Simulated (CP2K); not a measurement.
Runs of CP2K 2026.2 on PbI2. Symmetry: P-3m1, No. 164, trigonal system. Conventional cell: a = 4.555 Å, b = 4.555 Å, c = 6.977 Å, α = 90.00°, β = 90.00°, γ = 120.00°. Around Pb (site symmetry -3m) lie 6 I at 3.21 Å. I (site symmetry 3m) is surrounded by 3 Pb at 3.21 Å. 

```csv
level,potentials or basis,smearing,EPS_DEFAULT,NGRIDS,points a segment of the path (NPOINTS),bands added on the path,CUTOFF of the grids,gap on the mesh (eV),pressure (GPa),largest force (eV/Å)
LDA,"GTH_POTENTIALS Pb GTH-PADE-q4, I GTH-PADE-q7; TZVP-MOLOPT-PBE-GTH basis",fermi-dirac 0.0259 eV,1.0E-10,5,8,2,450 Ry,2.08,(b),0.10
TB-mBJ,"POTENTIAL_UZH Pb GTH-PBE-q4, I GTH-PBE-q7; TZVP-MOLOPT-PBE-GTH basis",fermi-dirac 0.1 eV,1.0E-10,5,10,6,675 Ry,2.54,-,-
PBE,"POTENTIAL_UZH Pb GTH-PBE-q4, I GTH-PBE-q7; TZVP-MOLOPT-PBE-GTH basis",fermi-dirac 0.0259 eV,1.0E-10,4,10,4,450 Ry,2.21,2.2,0.27
r2SCAN,"POTENTIAL_UZH Pb GTH-SCAN-q4, I GTH-SCAN-q7; TZVP-MOLOPT-SCAN-GTH basis",fermi-dirac 0.05 eV,1.0E-9,4,10,2,675 Ry,2.44,0.8,0.09
PBEsol,"POTENTIAL_UZH Pb GTH-PBE-q4, I GTH-PBE-q7; TZVP-MOLOPT-PBE-GTH basis",fermi-dirac 0.05 eV,1.0E-9,5,8,4,450 Ry,2.08,1.2,(a)
```

Alike in all rows: task band structure; no spin polarisation; cell as given; k mesh 7 × 7 × 4.

Problem. Fill in the values left out.

Solution. (a) 0.26; (b) -1.2.

Caveats: spin-orbit coupling is left out, which as a rule narrows the gap of such compounds by several tenths of an eV; the basis of atomic orbitals isn't converged, which shifts pressures, moduli and gaps; the potentials were made for another functional, which shifts forces and pressure (some runs); this functional lacks dispersion, which binds the layers, so the pressure and a relaxed spacing across them are unreliable (some runs); this is a model potential without an energy functional, so only levels have meaning (some runs).

A k mesh can miss the band edges, and the runs leave out spin-orbit coupling on I, Pb.

Wall-clock times with 3 atoms in the input: PBEsol band structure, 27 s; LDA band structure, 28 s; PBE band structure, 32 s; r2SCAN band structure, 48 s; TB-mBJ band structure, 1.9 min. They ran on one thread of Intel Xeon Platinum 8259CL (Skylake/Cascade Lake). Launch command: `OMP_NUM_THREADS=1 cp2k.psmp -i pbi2_bands.inp -o pbi2_bands.out`. This isn't a like-for-like benchmark. The hosts were shared, so the times are rough.
